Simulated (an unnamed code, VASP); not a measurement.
# One calculation of CuCl2, two programs

```
Cu Cl
1.0
    -2.25486    2.25486    6.85990
     2.25486   -2.25486    6.85990
     2.25486    2.25486   -6.85990
Cu Cl
1 2
Direct
  0.00000 0.00000 0.00000
  0.00000 0.50000 0.50000
  0.50000 0.00000 0.50000
```

Measurements of this composition are mostly on another form, of space group No. 12.

Alike in both runs: task single point; functional PBE; k mesh 8 × 8 × 8; occupations gaussian, width 0.05 eV; no spin polarisation.

|  | VASP | unnamed code |
| --- | --- | --- |
| version | VASP 6.6.1 | unnamed code |
| potentials or method | VASP PAW PBE potentials, release 64 (Cu, Cl) | unnamed-code PAW |
| plane-wave cutoff (eV) | 520 | 420 |
| valence electrons in the cell | 25 | 33 |

VASP gave:

```
gap on the k mesh at the Fermi level (eV)       : none
pressure (GPa)                                  : 0.3
largest component of the traceless stress (GPa) : 0.33
```

**Question.** Which values does the unnamed code return?

**Answer.** gap on the k mesh at the Fermi level (eV): none; pressure (GPa): 0.3; largest component of the traceless stress (GPa): 0.29.

A gap of «none» marks a metal or a gap that the smearing closes. The two sets of potentials don't hold the same shells in valence.

Caveats: an odd number of electrons without spin polarisation forces a metal; a magnetic or distorted state may lie lower; the run has no spin polarisation; semilocal functionals often make such compounds metallic where correlation or magnetic order opens a gap, which also shifts bond lengths. With open d or f shells a metallic result of PBE can be an artefact of self-interaction; +U or a hybrid may open a gap.

Run times:

- unnamed code: 3.1 s of wall time on 2 threads of an Intel Xeon Platinum 8488C (Sapphire Rapids), started by `dft run input.yaml --threads 2 --pin off --max-ram 5632MiB --backend cpu --events-out ev --progress --plain --runs-dir out`.

Each run was timed once on a shared host, so it is rough. A time includes anything else that the run computed. The unnamed code was a development build. These times show the scale of the cost.
